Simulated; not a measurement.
Here is a calculation.

input.yaml

```yaml
crystal:
  lattice:
    - [2.4153734936, 0.0, 0.0]
    - [1.2012560615, 2.3586740141, 0.0]
    - [0.0072576999, -0.0001609533, 4.2730867543]
  atoms:
    - { symbol: Fe, position: [0.131239, 0.239002, 0.254766], spin: 3.0 }
    - { symbol: Fe, position: [0.861374, 0.804319, 0.749047], spin: 3.0 }
hamiltonian:
  xc: pbe
  pseudopotentials: { kind: paw }
magnetization:
  spin_polarized: true
kpoints:
  mp_grid: { grid: [12, 11, 6] }
scf:
  occupations: { method: fermi_dirac, width: 0.05 }
output:
  forces: true
  stress: true
  eigenvalues: true
  write_density: true
  write_potential: true
  elf: true
  volumetric_format: npy
```

Potentials or basis: built-in PAW.

Launch:

```bash
$ dft run input.yaml --threads 1 --pin off --max-ram 2560MiB --backend cpu --events-out ev --progress --plain --runs-dir out
```

Estimate the pressure.

-3.1 GPa.

Estimate the net moment.

5.04 μB per cell.

Predict the absolute moment.

5.25 μB per cell.

Estimate the band gap on the k mesh.

none (metal or under the smearing width).

Stress tensor (GPa, compression positive):
```
-2.81  0.72  0.10
 0.72 -3.84 -0.20
 0.10 -0.20 -2.79
```

The PBE single point behind this (2 atoms in its input) took 72 s on one thread of Arm Neoverse N1, with a peak memory of 0.58 GiB. The host was shared with other jobs. The program was a development build.
